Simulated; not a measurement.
# Two states of GdAg

```xyz
4
Lattice="7.2494 0.0000 0.0000 0.0000 3.6247 0.0000 0.0000 0.0000 3.6247" Properties=species:S:1:pos:R:3 pbc="T T T"
Ag    0.0000    0.0000    0.0000
Ag    3.6247    0.0000    0.0000
Gd    1.8124    1.8124    1.8124
Gd    5.4371    1.8124    1.8124
```

Method: PBE; PAW, plane waves to 420 eV, 4×7×7 Γ-centred mesh, gaussian occupations (width 0.0251 eV), atoms fixed.

State A: Gd3 up, Gd4 up (collinear spin). State B: Gd3 up, Gd4 down (collinear spin).

Problem. Compare the two self-consistent states.

Solution. State A is lower by 3.4 meV an atom at zero smearing.

```csv
state,free energy (meV/atom),largest moment in a small sphere (μB),net moment (μB/cell),gap on mesh (eV),pressure (GPa),largest force (eV/Å)
A,0.0,7.03,14.48,metal,3.2,0.00
B,3.4,7.00,0.00,metal,3.4,0.00
```

Origin: a database entry at a rescaled volume. Caveats: f shells without a U or exact exchange are poorly placed.

Two timed runs behind this (inputs of 4 atoms) took 27 s of wall time each, on one thread (processor not recorded). The program was a development build.
